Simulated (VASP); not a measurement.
# Settings for MoSe₂: self-consistent run

MoSe₂, P6_3/mmc (no. 194), 6 atoms in the cell. SCAN; PAW potentials Mo_sv, Se (PBE set). VASP 6.6.1.

Wanted: energy within 0.2 meV/atom; levels at the zone centre within 0.003 eV.

What the run is for: comparing ways to start.

Levels at the zone centre: counted from the valence top at that point.

POSCAR:
```
MoSe2
1.0
    3.2880000000      0.0000000000      0.0000000000
   -1.6440000000      2.8474915276      0.0000000000
    0.0000000000      0.0000000000     12.9000000000
Mo Se
2 4
Direct
    0.6666666667      0.3333333333      0.7500000000
    0.3333333333      0.6666666667      0.2500000000
    0.6666666667      0.3333333333      0.3750000000
    0.3333333333      0.6666666667      0.8750000000
    0.6666666667      0.3333333333      0.1250000000
    0.3333333333      0.6666666667      0.6250000000
```

## How the run starts

| How the run starts | Energy less reference (meV/atom) | Levels at the zone centre, largest deviation (eV) |
|---|---|---|
| from scratch: 37 SCF iterations | 0.00 | 0.0000 |
| PBE orbitals (WAVECAR): 14 + 12 SCF iterations (time of both runs) | 0.00 | 0.0002 |
| PBE density (CHGCAR): 14 + 89 SCF iterations (time of both runs) | 0.00 | 0.0002 |
| loose PBE orbitals: 11 + 13 SCF iterations (time of both runs) | 0.00 | 0.0002 |

Chosen: loose PBE orbitals: 11 + 13 SCF iterations (time of both runs); it ran faster than the first row here, though the host's load varied.

## All choices together

| Input | Energy less reference (meV/atom) | Levels at the zone centre, largest deviation (eV) |
|---|---|---|
| chosen settings | 0.00 | 0.0002 |
| reference settings throughout | 0.00 | 0.0000 |

The tolerance is met.

Values of the reference run: Levels at the zone centre: -0.946, 0, 2.564 eV from the valence top at Gamma.

## The input

INCAR.step1:
```
SYSTEM = MoSe2
  ISMEAR = 0
  SIGMA = 0.03
  LWAVE = .True.
  LCHARG = .True.
  ISIF = 2
  PREC = Accurate
  LASPH = .True.
  LREAL = .False.
  ALGO = Normal
  EDIFF = 0.001
  NELM = 120
  GGA_COMPAT = .False.
  ENCUT = 440
  EFERMI = MIDGAP
  GGA = PE
```

INCAR.step2, as INCAR.step1 but for:
```
- LWAVE = .True.
- LCHARG = .True.
- EDIFF = 0.001
- GGA = PE
+ METAGGA = SCAN
+ LWAVE = .False.
+ LCHARG = .False.
+ EDIFF = 1E-6
+ LMIXTAU = .True.
+ ISTART = 1
```

KPOINTS:
```
k-points
0
Gamma
  8 8 2
```

Commands (each step's output is kept before the next begins):
```
cat potpaw_PBE.64/Mo_sv/POTCAR potpaw_PBE.64/Se/POTCAR > POTCAR
cp INCAR.step1 INCAR
mpirun -np 1 vasp_std > vasp.out
cp INCAR.step2 INCAR
mpirun -np 1 vasp_std > vasp.out
```

The chosen input took VASP 6.6.1 176 s on 1 core (AMD EPYC 9R45 (Zen 5)), a shared host.
